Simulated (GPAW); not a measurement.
The system is TiAs.

```xyz
4
Lattice="3.6802 0.0000 0.0000 -1.8401 3.1871 0.0000 0.0000 0.0000 6.0237" Properties=species:S:1:pos:R:3 pbc="T T T"
As    0.0000    2.1248    1.5059
As    1.8401    1.0624    4.5178
Ti    0.0000    0.0000    0.0000
Ti    0.0000    0.0000    3.0118
```

The cell is a database's computed one.

Base run:

| Item | Value |
| --- | --- |
| Program | GPAW 26.7.0 |
| Functional | PBEsol |
| Potentials or basis | PAW data sets generated in the run's folder for this functional |
| Cutoff | 600 eV |
| Basis | pw |
| k mesh | 7 × 7 × 4 |
| Occupations | fermi-dirac, width 0.05 eV |
| Spin | no spin polarisation |

Its results: pressure -3.6 GPa.

The run is repeated on the same cell with these changes: functional from PBEsol to LDA; potentials or basis from PAW data sets generated in the run's folder for this functional to the program's PAW data sets (release 1.2.1) made for this functional. What comes out?

Pressure -6.8 GPa.

Wall-clock times with 4 atoms in the input: LDA band structure, 98 s; PBEsol band structure, 1.7 min. They ran on one thread of Arm Neoverse V2. Each time covers all that its run computed. The hosts were shared with other jobs.
